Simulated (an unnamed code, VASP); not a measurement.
Given: the input of a run of VASP 6.6.1 on CdO (Monteponite).

The input INCAR:

```
SYSTEM = CdO
PREC = Accurate ; ENCUT = 520
EDIFF = 1E-6 ; ISMEAR = -1
SIGMA = 0.05 ; LREAL = .FALSE.
LASPH = .TRUE. ; NELM = 60
ALGO = Normal ; ISIF = 2
LWAVE = .FALSE. ; LCHARG = .FALSE.
MAGMOM = 0 0 0 0 0 0 ; LORBIT = 11
LSORBIT = .TRUE. ; GGA_COMPAT = .FALSE.
GGA = CA ; NBANDS = 30
```

Contents of KPOINTS:

```
regular mesh
0
G
  7 7 7
  0 0 0
```

File POSCAR:

```
CdO
1.0
    0.0000000000      2.3495000000      2.3495000000
    2.3495000000      0.0000000000      2.3495000000
    2.3495000000      2.3495000000      0.0000000000
Cd O
1 1
Direct
    0.0000000000      0.0000000000      0.0000000000
    0.5000000000      0.5000000000      0.5000000000
```

File KPOINTS_OPT:

```
path GXWKGLUWLK,UX
15
line-mode
reciprocal
 0.0000000000  0.0000000000  0.0000000000  G
 0.5000000000  0.0000000000  0.5000000000  X

 0.5000000000  0.0000000000  0.5000000000  X
 0.5000000000  0.2500000000  0.7500000000  W

 0.5000000000  0.2500000000  0.7500000000  W
 0.3750000000  0.3750000000  0.7500000000  K

 0.3750000000  0.3750000000  0.7500000000  K
 0.0000000000  0.0000000000  0.0000000000  G

 0.0000000000  0.0000000000  0.0000000000  G
 0.5000000000  0.5000000000  0.5000000000  L

 0.5000000000  0.5000000000  0.5000000000  L
 0.6250000000  0.2500000000  0.6250000000  U

 0.6250000000  0.2500000000  0.6250000000  U
 0.5000000000  0.2500000000  0.7500000000  W

 0.5000000000  0.2500000000  0.7500000000  W
 0.5000000000  0.5000000000  0.5000000000  L

 0.5000000000  0.5000000000  0.5000000000  L
 0.3750000000  0.3750000000  0.7500000000  K

 0.6250000000  0.2500000000  0.6250000000  U
 0.5000000000  0.0000000000  0.5000000000  X
```

Potentials or basis: VASP PAW LDA potentials, release 64 (Cd, O).

Launch:

```sh
$ cat potpaw_LDA.64/Cd/POTCAR potpaw_LDA.64/O/POTCAR > POTCAR
$ mpirun -np 1 vasp_ncl > vasp.out
```

**Question.** Translate it to the unnamed code. Potentials there: unnamed-code PAW.

**Answer.** As run (the cutoff follows the program's own potentials):

input.yaml

```yaml
crystal:
  lattice:
    - [0.0, 2.3495, 2.3495]
    - [2.3495, 0.0, 2.3495]
    - [2.3495, 2.3495, 0.0]
  atoms:
    - { symbol: Cd, position: [0.0, 0.0, 0.0] }
    - { symbol: O, position: [0.5, 0.5, 0.5] }
hamiltonian:
  xc: lda
  pseudopotentials: { kind: paw_fr }
magnetization:
  noncollinear: true
  spin_orbit: true
kpoints:
  mp_grid: { grid: [7, 7, 7] }
  band_path:
    path:
      - [[0.0, 0.0, 0.0], [0.5, 0.0, 0.5], [0.5, 0.25, 0.75], [0.375, 0.375, 0.75], [0.0, 0.0, 0.0], [0.5, 0.5, 0.5], [0.625, 0.25, 0.625], [0.5, 0.25, 0.75], [0.5, 0.5, 0.5], [0.375, 0.375, 0.75]]
      - [[0.625, 0.25, 0.625], [0.5, 0.0, 0.5]]
    npoints: 14
scf:
  occupations: { method: fermi_dirac, width: 0.05 }
  n_extra_bands: 6
output:
  forces: true
  stress: true
  eigenvalues: true
  fatbands: false
```

Potentials or basis: unnamed-code PAW.

The run is started by

```sh
$ dft run input.yaml --threads 2 --pin off --max-ram 5632MiB --backend cpu --events-out ev --progress --plain --runs-dir out
```

Both were run:

|  | VASP | unnamed code | unnamed code less VASP |
| --- | --- | --- | --- |
| gap on the k mesh at the Fermi level (eV) | none | none | - |
| pressure (GPa) | -4.3 | -6.2 | -1.83 |

A gap of «none» marks a metal or a gap that the smearing closes. The two sets of potentials don't hold the same shells in valence.

Caveats: the pressure holds a Pulay correction of +0.7 GPa for the finite cutoff (unnamed code); the PAW data sets come from PBE, with cores solved anew for the run's functional, which leaves a small shift of forces and pressure (unnamed code); this crystal is a semiconductor, whose small gap the functional closes, so the metal is an error of the method (unnamed code).

Run times:

- unnamed code: 7 s of wall time on 2 threads of an Arm Neoverse V1, started by `dft run input.yaml --threads 2 --pin off --max-ram 5632MiB --backend cpu --events-out ev --progress --plain --runs-dir out`.

Each run was timed once on a host shared with other jobs, which can slow it. A time includes anything else that the run computed. The unnamed code was a development build. These times show the scale of the cost.
